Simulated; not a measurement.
## RbNO3: the gap against volume

RbNO3, R3m, a = 5.716 Å, c = 10.171 Å. The structure is a Materials Project entry; whether it is the stable form wasn't checked. The program: PBE, PAW, 420 eV, Γ-centred 6×6×6 mesh on 5 atoms, Gaussian smearing 0.02 eV; no spin polarisation. Shape and atoms are relaxed at each volume; x = ln(V/V0) with V0 = 19.188 Å³/atom. The gap is read at the mesh points alone.

```
      x gap y (eV)
-0.1278       3.161
-0.0943       3.153
-0.0619       3.140
-0.0305       3.124
 0.0000       3.117
 0.0296       3.114
 0.0583       3.105
 0.0953           ?
```

Fit a straight line to the other rows, give the volume deformation potential of the gap and its pressure coefficient, and predict the missing gap. B0 = 10.8 GPa.

Means x = -0.03237, y = 3.1306; Σ(Δx)² = 0.02693, ΣΔxΔy = -0.008368; the slope is their ratio. y = 3.1205 − 0.31078 x. The slope is the deformation potential a = dE_g/d ln V = -0.31 eV, and dE_g/dP = −a/B0 = 28.8 meV/GPa. With a term in x² added, the coefficient of x becomes -0.2686, 14 % less, which shows how far this figure hangs on the form. At x = 0.0953 the fit asked for gives 3.091 eV. The run gave 3.095 eV, so the fit is 0.004 eV too low, within twice the rms miss on the fitted rows (0.003 eV): the form describes this series only roughly.

Semilocal functionals give gaps under the measured ones; changes of the gap mostly carry over better.

Cost: 8 runs of about 1.9 core-minutes in all, on AMD EPYC 9R45 (Zen 5) (shared hosts).